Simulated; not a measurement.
**Orbital-resolved density of states of CdSe**

```
CELL_PARAMETERS angstrom
4.34609 0.00000 0.00000
-2.17304 3.76382 0.00000
0.00000 0.00000 7.08984
ATOMIC_POSITIONS crystal
Cd 0.66667 0.33333 0.49995
Cd 0.33333 0.66667 0.99995
Se 0.66667 0.33333 0.87591
Se 0.33333 0.66667 0.37591
```

Atom numbers follow the list: Cd1, Cd2, Se3, Se4.

Structure from Materials Project entry mp-1070 (possibly hypothetical), not relaxed further.

Computed with DFT, r2SCAN, all-electron LAPW, scalar-relativistic.

The runs use a Γ-centred 8×8×5 k mesh, Fermi–Dirac smearing of 0.01 eV, basis error target 1 meV/atom, no spin polarisation.

States per eV for one atom of each kind, in 0.4 eV bins named by their centres, from the valence-band top, projected on a minimal set of Löwdin-orthogonalised atomic shells; orbitals are real harmonics on the Cartesian axes, equal curves share a column, and empty bins are left out, as is all above 6.7 eV, near the top of the computed bands.

Cd1 4d:

```
# E all dz2 dxz=dyz dx2-y2=dxy
-12.5 0.31 0.10 0.03 0.07
-8.1 6.94 2.14 0.91 1.49
-7.7 14.26 1.65 3.63 2.67
-7.3 2.89 0.94 0.34 0.64
-4.1 0.01 0.00 0.00 0.00
-3.7 0.05 0.01 0.01 0.01
-3.3 0.04 0.01 0.01 0.01
-2.9 0.02 0.01 0.00 0.00
-2.5 0.03 0.01 0.00 0.01
-2.1 0.05 0.01 0.01 0.01
-1.7 0.07 0.02 0.01 0.02
-1.3 0.09 0.02 0.01 0.02
-0.9 0.12 0.04 0.02 0.02
-0.5 0.06 0.02 0.01 0.01
-0.1 0.02 0.00 0.00 0.00
```

Se3 4p:

```
# E all pz px=py
-8.1 0.34 0.11 0.11
-7.7 0.20 0.06 0.07
-7.3 0.03 0.01 0.01
-4.1 0.43 0.13 0.15
-3.7 1.41 0.52 0.45
-3.3 0.65 0.20 0.22
-2.9 0.30 0.08 0.11
-2.5 0.78 0.25 0.26
-2.1 1.09 0.41 0.34
-1.7 1.71 0.47 0.62
-1.3 1.98 0.61 0.68
-0.9 2.59 1.04 0.78
-0.5 1.14 0.34 0.40
-0.1 0.32 0.09 0.12
1.9 0.01 0.00 0.00
2.3 0.02 0.01 0.01
2.7 0.03 0.01 0.01
3.1 0.09 0.04 0.03
3.5 0.26 0.08 0.09
3.9 0.30 0.10 0.10
4.3 0.31 0.11 0.10
4.7 0.09 0.03 0.03
5.1 0.06 0.02 0.02
5.5 0.19 0.07 0.06
5.9 0.12 0.04 0.04
6.3 0.05 0.01 0.02
```

Cd1 5s:

```
# E all
-12.9 0.02
-12.5 0.33
-8.1 0.01
-7.7 0.04
-7.3 0.03
-4.1 0.20
-3.7 0.67
-3.3 0.26
-2.9 0.09
-2.5 0.07
-2.1 0.06
-1.7 0.04
-1.3 0.03
-0.9 0.02
1.9 0.02
2.3 0.04
2.7 0.08
3.1 0.21
3.5 0.58
3.9 0.60
4.3 0.54
4.7 0.14
5.1 0.08
5.5 0.22
5.9 0.14
6.3 0.06
```

Se3 4s:

```
# E all
-12.9 0.07
-12.5 4.24
-7.7 0.04
-7.3 0.20
-3.7 0.04
-3.3 0.05
-2.9 0.03
-2.5 0.02
-2.1 0.02
-1.7 0.01
-1.3 0.01
-0.9 0.01
2.3 0.01
2.7 0.02
3.1 0.04
3.5 0.07
3.9 0.04
4.3 0.03
5.5 0.01
```

The run behind this (4 atoms in its input) took 80 s on one thread of Intel Xeon 6975P-C (Granite Rapids). Launch command: `dft run input.yaml --threads 1 --pin off --max-ram 4096MiB --backend cpu --events-out ev --progress --plain --runs-dir out`. The host was shared, so the time is rough. The program was a development build.
